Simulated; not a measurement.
**Equation of state of CuPd**

```xyz
2
Lattice="2.9880 0.0000 0.0000 0.0000 2.9880 0.0000 0.0000 0.0000 2.9880" Properties=species:S:1:pos:R:3 pbc="T T T"
Cu    0.0000    0.0000    0.0000
Pd    1.4940    1.4940    1.4940
```

The cell is COD entry 9008813, as deposited and not checked against the literature; nothing was relaxed.

Spin polarisation is left out, and whether a magnetic state lies lower isn't shown here.

Levels of theory: DFT, PBE, all-electron LAPW, scalar-relativistic; DFT, PBE, PAW with the program's default frozen-core files, scalar-relativistic.

For LAPW: a Γ-centred 14×14×14 k mesh, Fermi–Dirac smearing of 0.05 eV, basis error target 0.25 meV/atom, no spin polarisation. PAW takes a cutoff of 420 eV at this cell. The runs share mesh, smearing and spin set-up. Plane-wave (PAW) pressures include the program's estimate of the Pulay term.

The cell above is scaled evenly, with fractional coordinates and shape held.

| V/V(cell) | V (Å³/atom) | P, LAPW (GPa) | P, PAW (GPa) |
| --- | --- | --- | --- |
| 0.9405 | 12.545 | 16.97 | 17.02 |
| 0.9800 | 13.072 | 8.09 | 8.15 |
| 1.0000 | 13.339 | 4.34 | 4.40 |
| 1.0200 | 13.605 | 1.02 | 1.08 |
| 1.0600 | 14.139 | ? | ? |

(1) Fill in the row V/V(cell) = 1.0600.

(2) What do Birch–Murnaghan fits to the pressures give?

## Answers

(1) P, LAPW (GPa) = -4.53, P, PAW (GPa) = -4.47.

(2) LAPW: V0 = 13.69 Å³/atom, B0 = 154 GPa, B0′ = 5.2; PAW: V0 = 13.70 Å³/atom, B0 = 154 GPa, B0′ = 5.2.

Time and hardware: 10 timed runs behind this (inputs of 2 atoms) took 4.8 to 60 s of wall time each (median 34 s), on one thread (processor not recorded). The program was a development build.
